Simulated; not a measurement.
Wanted: the native input for a run.

- Task: phonons
- Functional: PBEsol
- Potentials or basis: built-in PAW
- Cutoff: 420 eV (not typed: the program's choice for these potentials)
- k mesh: 8 × 8 × 8
- Occupations: fermi-dirac, width 0.05 eV
- Spin: no spin polarisation

The system is Ge2Mo.

```
CELL_PARAMETERS angstrom
-1.66010 1.66010 4.09319
1.66010 -1.66010 4.09319
1.66010 1.66010 -4.09319
ATOMIC_POSITIONS crystal
Mo 0.00000 0.00000 0.00000
Ge 0.33833 0.33833 0.00000
Ge 0.66167 0.66167 0.00000
```

The cell comes from a database or a generator and needn't be the stable form of this composition.

These files were run (other wordings do the same):

input.yaml

```yaml
crystal:
  lattice:
    - [-1.6600964644, 1.6600964644, 4.0931896642]
    - [1.6600964644, -1.6600964644, 4.0931896642]
    - [1.6600964644, 1.6600964644, -4.0931896642]
  atoms:
    - { symbol: Mo, position: [0.0, 0.0, 0.0] }
    - { symbol: Ge, position: [0.33832571, 0.33832571, 0.0] }
    - { symbol: Ge, position: [0.66167429, 0.66167429, 0.0] }
hamiltonian:
  xc: pbesol
  pseudopotentials: { kind: paw }
kpoints:
  mp_grid: { grid: [8, 8, 8] }
scf:
  occupations: { method: fermi_dirac, width: 0.05 }
phonons:
  method: dfpt
```

Potentials or basis: built-in PAW.

Launch:

```console
$ dft run input.yaml --threads 2 --pin off --max-ram 5632MiB --backend cpu --events-out ev --progress --plain --runs-dir out
```

Results of the run:

```
Band gap on the k mesh        : none (metal or under the smearing width)
Highest phonon frequency at Γ : 266 cm⁻¹
```

It took 78 s on 2 threads of Intel(R) Xeon(R) Processor @ 2.50GHz (Skylake/Cascade Lake), with other jobs on the host, peak memory 0.69 GiB.
